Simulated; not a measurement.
# RbSbF6: normal modes, part 3 of 3

The task, for RbSbF6: relax the cell and compute the harmonic modes.

DFT PBE, scalar-relativistic, plane waves, PAW.

## Step 4: Relaxation repeated from the new cell

input.yaml reads:

```yaml
crystal:
  lattice:
    - [3.9794121137, 2.2975146551, 2.6858125854]
    - [-3.9794121137, 2.2975146551, 2.6858125854]
    - [0.0, -4.5950293101, 2.6858125854]
  atoms:
    - { symbol: Rb, position: [0.5, 0.5, 0.5] }
    - { symbol: Sb, position: [0.0, 0.0, 0.0] }
    - { symbol: F, position: [0.2248564189, 0.2797201161, 0.9178498217] }
    - { symbol: F, position: [0.2797201161, 0.9178498217, 0.2248564189] }
    - { symbol: F, position: [0.0821501783, 0.7751435811, 0.7202798839] }
    - { symbol: F, position: [0.7202798839, 0.0821501783, 0.7751435811] }
    - { symbol: F, position: [0.7751435811, 0.7202798839, 0.0821501783] }
    - { symbol: F, position: [0.9178498217, 0.2248564189, 0.2797201161] }
basis:
  ecutwfc: 420
kpoints:
  mp_grid: { grid: [6, 6, 6] }
hamiltonian:
  xc: pbe
scf:
  occupations: { method: gaussian, width: 0.02 }
output:
  forces: true
  stress: true
  eigenvalues: true
relax:
  adjacent_minimum: "off"
  f_tol: 0.005
  max_steps: 80
  cell: { stress_tol: 0.05 }
```

The run is started by

```console
$ dft run input.yaml --threads 2 --pin off --max-ram 5120MiB --backend cpu --events-out ev --progress --plain --runs-dir out
```

What it wrote, cut to the lines that bear on the results:

```text
Warning: RAYON_NUM_THREADS=2 ignored (pool sized by the plan → 2); use --threads N
[...]
Pseudopotentials: kind: paw
Pseudopotential: Rb, paw, valence charge 9, recommended cutoff 420 eV (normal), Rb.paw
Pseudopotential: Sb, paw, valence charge 15, recommended cutoff 420 eV (normal), Sb.paw
Pseudopotential: F, paw, valence charge 7, recommended cutoff 420 eV (normal), F.paw
Functional definition: PBE
[...]
Crystal: 8 atoms, lattice volume = 147.334 Å³
[...]
    - { symbol: Sb, position: [0.0, 0.0, 0.0] }
    - { symbol: F, position: [0.22485641889999988, 0.2797201160999999, 0.9178498217000002] }
    - { symbol: F, position: [0.2797201161, 0.9178498217, 0.22485641890000002] }
    - { symbol: F, position: [0.08215017829999999, 0.7751435811, 0.7202798839000002] }
    - { symbol: F, position: [0.7202798839, 0.08215017829999988, 0.7751435811000003] }
    - { symbol: F, position: [0.7751435811, 0.7202798839, 0.08215017830000004] }
    - { symbol: F, position: [0.9178498217, 0.22485641890000002, 0.27972011610000014] }
```

It took 18 s on 2 threads of AMD EPYC 7R43 (Zen 3), shared host; peak memory 0.57 GiB.

Relaxation path:

| step | E - E(step 1) (eV/cell) | largest force component (eV/Å) | pressure (GPa) | volume (Å³) |
| --- | --- | --- | --- | --- |
| 1 | 0.0000 | 0.0007 | 0.02 | 147.33 |
| 2 | 0.0000 | 0.0007 | 0.02 | 147.33 |

Step 1 is the start. Step 2 repeats the geometry before it on a plane-wave basis chosen anew for that cell, so its energy need not be comparable with the rows above.

Lengths and angles in the start's conventional setting:

|  | before | after | change |
| --- | --- | --- | --- |
| a (Å) | 7.959 | 7.959 | 0.0 % |
| b (Å) | 7.959 | 7.959 | 0.0 % |
| c (Å) | 8.057 | 8.057 | 0.0 % |
| volume (Å³/atom) | 18.42 | 18.42 | 0.0 % |
| shortest distance (Å) | 1.923 | 1.923 | 0.0 % |
| space group (0.01 Å) | R-3 | R-3 | same |

Forces and stress were held to the start's 6 operations: a distortion of lower symmetry was not tested.

## Step 5: Changed: ecutrho_ratio 9, mp_grid.shift [0.5, 0.5, 0.5]

input.yaml, as its differences from that of step 4:

```diff
@@ -16,4 +16,5 @@
   ecutwfc: 420
+  ecutrho_ratio: 9
 kpoints:
-  mp_grid: { grid: [6, 6, 6] }
+  mp_grid: { grid: [6, 6, 6], shift: [0.5, 0.5, 0.5] }
 hamiltonian:
@@ -24,8 +25,3 @@
   forces: true
+  eigenvalues: true
   stress: true
-  eigenvalues: true
-relax:
-  adjacent_minimum: "off"
-  f_tol: 0.005
-  max_steps: 80
-  cell: { stress_tol: 0.05 }
```

The run is started by

```console
$ dft run input.yaml --threads 2 --pin off --max-ram 5120MiB --backend cpu --events-out ev --progress --plain --runs-dir out
```

What it wrote, cut to the lines that bear on the results:

```text
Warning: RAYON_NUM_THREADS=2 ignored (pool sized by the plan → 2); use --threads N
[...]
[... 5 set-up lines as earlier in the session ...]
[...]
Crystal: 8 atoms, lattice volume = 147.334 Å³
[...]
  atom   5  F     -0.00050055    -0.00049989     0.00052414
  atom   6  F      0.00068319    -0.00018354     0.00052414
  atom   7  F     -0.00018265     0.00068343     0.00052414
  atom   8  F      0.00050055     0.00049989    -0.00052414
[...]
--- Stress (GPa, compression-positive) ---
        0.021326       0.000000      -0.000000
       -0.000000       0.021326      -0.000000
       -0.000000      -0.000000       0.018908
  P = ⅓ Tr σ = 0.0205 GPa (0.205 kbar)
--- Band table (eV; the first three rows and the last of 38) ---
[...]
```

Run time: 8.7 s. Hardware: 2 threads of AMD EPYC 7R43 (Zen 3), shared host; peak memory 0.65 GiB.

```tsv
run	ending	energy change	pressure (GPa)	gap (eV)	force (eV/Å)	cycles	time
step 4	converged	0	0.0	4.89	0.00	-	18 s
variant	converged	0.0 meV/atom	0.0	5.02	0.00	6	8.7 s
```

Changing the numerical grids and k-point mesh moves the energy by 0.0 meV/atom, and the gap on the mesh goes from 4.89 to 5.02 eV. A gap read on a mesh depends on which points the mesh holds, and a coarse mesh shifts the density too.

## Step 6: The reference: the undisturbed cell on the scan's mesh

input.yaml, as its differences from that of step 4:

```diff
@@ -21,3 +21,3 @@
 scf:
-  occupations: { method: gaussian, width: 0.02 }
+  occupations: { method: gaussian, width: 0.05 }
 output:
@@ -26,6 +26 @@
   eigenvalues: true
-relax:
-  adjacent_minimum: "off"
-  f_tol: 0.005
-  max_steps: 80
-  cell: { stress_tol: 0.05 }
```

The run is started by

```console
$ dft run input.yaml --threads 2 --pin off --max-ram 5120MiB --backend cpu --events-out ev --progress --plain --runs-dir out
```

What it wrote:

```text
Warning: RAYON_NUM_THREADS=2 ignored (pool sized by the plan → 2); use --threads N
[... 10 set-up lines as earlier in the session ...]
Crystal: 8 atoms, lattice volume = 147.334 Å³
Basis set: ecut = 420 eV, 2841 PW (Γ), exchange–correlation on 72×72×72 points (8 copies of the dense FFT grid, shifted against one another)
Bands: 41, of which v1, the nominal top of the filled ones, is band 33 counted from 1 (32 counted from 0)
[... 1 set-up line as earlier in the session ...]
Space group: R-3 (ITA 148), of the structure as read, at distance tolerance 5.3e-5 Å
k-points: 40 of 216
[... 10 set-up lines as earlier in the session ...]
SCF iter   1: F=—  HF=-14605.775732 eV  |F-HF|=—  |Δ(HF+E_count)|=         —  Δρ=6.42e-4  dr2=1.64e-4  ethr=1.77e-3  ⟨swp⟩=6.6  Hψ=7712  notcnv=0  defer=25
preconditioner: auto → Resta (q_TF=auto, 2.387 Å⁻¹)  ε∞=2.5  [insulator: Δε(μ)=4.894 eV  Ē_g=20.233 eV  σ=0.050 eV  W_gap=1.00  n_scr=26 (ndim 8)  ℏωp=24.9 eV  f_vac=0.241  D(μ)=0.00/eV (n_scr^D=0)  ε∞_Penn≈2.5]
SCF iter   2: F=—  HF=-14605.777904 eV  |F-HF|=—  |Δ(HF+E_count)|=   2.17e-3  Δρ=3.58e-4  dr2=6.02e-5  ethr=2.49e-7  ⟨swp⟩=3.1  Hψ=3911  notcnv=0  defer=66
SCF iter   3: F=—  HF=-14605.778460 eV  |F-HF|=—  |Δ(HF+E_count)|=   5.55e-4  Δρ=1.60e-4  dr2=1.63e-5  ethr=9.12e-8  ⟨swp⟩=2.0  Hψ=2351  notcnv=0  defer=29
automatic band count: iteration 3 solves 40 bands in place of 41: the levels show a gap, and the empty bands left out lie too high to hold charge; the band table lists the bands solved (type scf.n_extra_bands for more)
SCF iter   4: F=—  HF=-14605.778508 eV  |F-HF|=—  |Δ(HF+E_count)|=   4.87e-5  Δρ=2.54e-5  dr2=1.33e-6  ethr=2.47e-8  ⟨swp⟩=2.0  Hψ=2290  notcnv=0  defer=29
SCF iter   5: F=—  HF=-14605.778508 eV  |F-HF|=—  |Δ(HF+E_count)|=   1.61e-7  Δρ=1.81e-5  dr2=3.16e-7  ethr=2.02e-9  ⟨swp⟩=3.0  Hψ=3049  notcnv=0  defer=29
SCF iter   6: F=-14605.778509 eV  HF=-14605.778509 eV  |F-HF|=1.34e-9  |Δ(HF+E_count)|=   2.71e-7  Δρ=1.40e-6  dr2=2.77e-9  ethr=1.52e-10  ⟨swp⟩=9.8  Hψ=6765  notcnv=0
SCF 1 converged in 6 iterations: F = -14605.778509 eV  dr2 = 2.77e-9
SCF converged after 6 iterations
Free energy (F): -14605.778509 eV
Harris-Foulkes:  -14605.778509 eV  (|F-HF|=1.34e-9)
Internal energy: -14605.778509 eV  (E = F + TS)
E sigma→0 (E₀):  -14605.778509 eV
Fermi energy:    2.060441 eV
--- Per-component energies (eV) ---
  E_band       = -674.893696
  E_kinetic    = 1637.331599
  E_local      = -7348.637183  (includes V_loc(G=0)·N_el)
  E_nonlocal   = 985.159988
  E_hartree    = 2920.312902
  E_xc         = -745.534311
  E_vxc        = -844.074702  (∫ρ·V_xc dr)
  E_paw        = -8406.723385  (= ΣΔE_a)
  E_vpaw       = -945.309414  (= ΣTr[D̂ρ^β])
  E_aug_tail   = 0.012242  (compensation charges beyond the density's cutoff)
  E_ewald      = -3647.700361
  E_smearing   = -0.000000  (= −TS)
  E_closure    = -0.000000  (closes the sum)
  Σ components = -14605.778509   (vs F -14605.778509, Δ=0.00e0)
--- Forces (eV/Å), atoms counted from 1 ---
  atom   1  Rb     0.00000000     0.00000000    -0.00000000
  atom   2  Sb     0.00000000     0.00000000    -0.00000000
  atom   3  F      0.00021196    -0.00065676    -0.00049124
  atom   4  F     -0.00067475     0.00014482    -0.00049124
  atom   5  F     -0.00046279    -0.00051194     0.00049124
  atom   6  F      0.00067475    -0.00014482     0.00049124
  atom   7  F     -0.00021196     0.00065676     0.00049124
  atom   8  F      0.00046279     0.00051194    -0.00049124
  max |Σ_I F_I| component: 3.25e-19 eV/Å
--- Stress (GPa, compression-positive) ---
        0.021147       0.000000      -0.000000
       -0.000000       0.021147      -0.000000
       -0.000000      -0.000000       0.018928
  P = ⅓ Tr σ = 0.0204 GPa (0.204 kbar)
--- Band table (eV; the first three rows and the last of 40) ---
  k-point 0: bands = ["-27.7084", "-27.7084", "-27.2676", "-27.2676", "-27.2676", "-22.3390", "-21.3690", "-20.5516", "-20.5252", "-20.5252", "-19.6859", "-19.6859", "-7.0973", "-6.4455", "-6.4158", "-6.4158", "-3.7127", "-3.6651", "-3.6651", "-2.1089", "-2.1089", "-1.8644", "-1.6198", "-1.6198", "-1.2950", "-1.2375", "-1.2375", "-1.2005", "-0.9294", "-0.9294", "-0.7386", "-0.7386", "-0.3869", "4.5077", "9.1874", "10.3739", "10.3739", "10.8097", "10.9279", "10.9279"]
  k-point 1: bands = ["-27.7085", "-27.7084", "-27.2676", "-27.2676", "-27.2676", "-22.3359", "-21.3664", "-20.5574", "-20.5296", "-20.5200", "-19.6913", "-19.6834", "-7.1152", "-6.4495", "-6.4120", "-6.3697", "-3.7421", "-3.6915", "-3.6822", "-2.0928", "-2.0460", "-1.8601", "-1.6468", "-1.5997", "-1.2782", "-1.2660", "-1.2243", "-1.2042", "-1.0207", "-0.9297", "-0.7239", "-0.6939", "-0.4103", "4.6625", "9.0546", "10.1950", "10.2690", "10.6921", "11.0710", "11.3154"]
  k-point 2: bands = ["-27.7088", "-27.7083", "-27.2676", "-27.2676", "-27.2675", "-22.3297", "-21.3610", "-20.5739", "-20.5334", "-20.5092", "-19.7024", "-19.6786", "-7.1465", "-6.4584", "-6.4043", "-6.2788", "-3.8106", "-3.7317", "-3.7159", "-2.0935", "-1.9042", "-1.8325", "-1.6303", "-1.5595", "-1.4031", "-1.3149", "-1.2061", "-1.1791", "-1.1153", "-0.9292", "-0.7025", "-0.6258", "-0.4624", "4.9892", "8.7320", "9.9508", "10.2470", "10.7240", "11.2356", "11.7726"]
  k-point 39: bands = ["-27.7091", "-27.7091", "-27.2676", "-27.2674", "-27.2674", "-22.3181", "-21.3026", "-20.6035", "-20.5139", "-20.5139", "-19.7301", "-19.7301", "-6.9954", "-6.4939", "-6.4076", "-6.4076", "-3.8906", "-3.6086", "-3.6086", "-2.0051", "-1.8237", "-1.8237", "-1.5862", "-1.5862", "-1.5108", "-1.5108", "-1.4173", "-1.0928", "-1.0928", "-0.7947", "-0.7525", "-0.5787", "-0.5787", "5.3825", "9.6793", "9.8504", "9.8504", "11.5376", "11.8655", "11.8655"]
```

Run time: 6.2 s. Hardware: 2 threads of AMD EPYC 7R43 (Zen 3), shared host; peak memory 0.55 GiB.

The reference gives a free energy of -14605.7785 eV, pressure 0.02 GPa, largest force 0.001 eV/Å and gap on the mesh 4.89 eV.

## Step 7: Variant: mp_grid.grid [2, 2, 2], chi_scale 0.0

input.yaml, as its differences from that of step 6:

```diff
@@ -17,3 +17,3 @@
 kpoints:
-  mp_grid: { grid: [6, 6, 6] }
+  mp_grid: { grid: [2, 2, 2] }
 hamiltonian:
@@ -22,5 +22,6 @@
   occupations: { method: gaussian, width: 0.05 }
+  initial_density: { chi_scale: 0.0 }
 output:
   forces: true
+  eigenvalues: true
   stress: true
-  eigenvalues: true
```

The run is started by

```console
$ dft run input.yaml --threads 2 --pin off --max-ram 5120MiB --backend cpu --events-out ev --progress --plain --runs-dir out
```

What it wrote, cut to the lines that bear on the results:

```text
Warning: RAYON_NUM_THREADS=2 ignored (pool sized by the plan → 2); use --threads N
[...]
[... 5 set-up lines as earlier in the session ...]
[...]
Crystal: 8 atoms, lattice volume = 147.334 Å³
[...]
  atom   4  F     -0.00231085     0.00072784    -0.00114912
  atom   5  F     -0.00178575    -0.00163733     0.00114912
  atom   6  F      0.00231085    -0.00072784     0.00114912
  atom   7  F     -0.00052509     0.00236517     0.00114912
  atom   8  F      0.00178575     0.00163733    -0.00114912
[...]
--- Stress (GPa, compression-positive) ---
        0.029772      -0.000000      -0.000000
        0.000000       0.029772      -0.000000
       -0.000000      -0.000000       0.027637
  P = ⅓ Tr σ = 0.0291 GPa (0.291 kbar)
--- Band table (eV) ---
[...]
```

It took 2 s on 2 threads of AMD EPYC 7R43 (Zen 3), shared host; peak memory 0.4 GiB.

```tsv
run	ending	energy change	pressure (GPa)	gap (eV)	force (eV/Å)	cycles	time
step 6	converged	0	0.0	4.89	0.00	6	6.2 s
variant	converged	+0.3 meV/atom	0.0	4.89	0.00	8	2 s
```

Changing the k-point mesh and start hardly moves the energy: +0.3 meV/atom. Cost: 8 SCF cycles against 6, 2 s against 6.2 s.

## Step 8: Zone-centre phonons by finite displacements

input.yaml, as its differences from that of step 6:

```diff
@@ -23,4 +23,8 @@
 output:
-  forces: true
-  stress: true
   eigenvalues: true
+phonons:
+  method: fd
+  supercell: [1, 1, 1]
+  amplitude: 0.02
+  eigenvectors: true
+  dielectric: false
```

The run is started by

```console
$ dft run input.yaml --threads 2 --pin off --max-ram 5120MiB --backend cpu --events-out ev --progress --plain --runs-dir out
```

What it wrote, cut to the lines that bear on the results:

```text
Warning: RAYON_NUM_THREADS=2 ignored (pool sized by the plan → 2); use --threads N
[...]
[... 5 set-up lines as earlier in the session ...]
[...]
Crystal: 8 atoms, lattice volume = 147.334 Å³
[...]
  ASR residual per site (eV/Å²): 3.01e-4 3.34e-2 7.79e-3 8.77e-3 8.02e-3 8.77e-3 7.79e-3 8.02e-3
  Γ frequencies (cm⁻¹): 0.00 0.00 0.00 27.83 52.38 52.38 55.93 55.93 57.75 170.31 170.85 170.85 247.52 247.52 253.50 261.62 261.62 266.93 525.39 525.39 585.88 593.52 593.52 595.31
  density of states and harmonic sums: on the 12×12×12 q-mesh, interpolated from the force constants of a 1×1×1 supercell (no non-analytic term)
  largest difference from the sums on the solved wave vectors: F 5.52e-1 eV, S 7.21e-4 and C_V 1.69e-4 eV/K
[...]
```

Run time: 4.2 min. Hardware: 2 threads of AMD EPYC 7R43 (Zen 3), shared host; peak memory 0.84 GiB.

The modes, lowest first (cm⁻¹, without the LO–TO term): 1: 0, 2: 0, 3: 0, 4: 28, 5: 52, 6: 52, 7: 56, 8: 56, 9: 58, 10: 170, 11: 171, 12: 171, 13: 248, 14: 248, 15: 254, 16: 262, 17: 262, 18: 267, 19: 525, 20: 525, 21: 586, 22: 594, 23: 594, 24: 595. Three modes near zero are the rigid translations.

## Step 9: Summary of results

The summary covers parts 1 to 3. Changes of volume or cell count from the first structure of part 1.

```
                                                                        quantity                                                                       value
                                                     relaxed cell (conventional)  a = 7.959 Å, b = 7.959 Å, c = 8.057 Å, α = 90.00°, β = 90.00°, γ = 120.00°
                                                            space group (0.01 Å)                                                               R-3 (No. 148)
                                                                          volume                                                               18.42 Å³/atom
         formation energy (elements from runs with the same settings, not shown)                                                               -2.55 eV/atom
                                                                           modes                                                       24 from 0 to 595 cm⁻¹
step 5, run with ecutrho_ratio 9, mp_grid.shift [0.5, 0.5, 0.5] (against step 4)                 0.0 meV/atom; the gap on the mesh goes from 4.89 to 5.02 eV
         step 7, run with mp_grid.grid [2, 2, 2], chi_scale 0.0 (against step 6)                                                               +0.3 meV/atom
```

The relaxed volume is 17.4 % larger than at the start. The cell is stable against its own zone-centre modes, which says nothing of other wave vectors. Spin-orbit coupling is left out, which matters for the bands of Sb.

The gaps are Kohn-Sham values of a semilocal functional, not quasiparticle or optical gaps. 
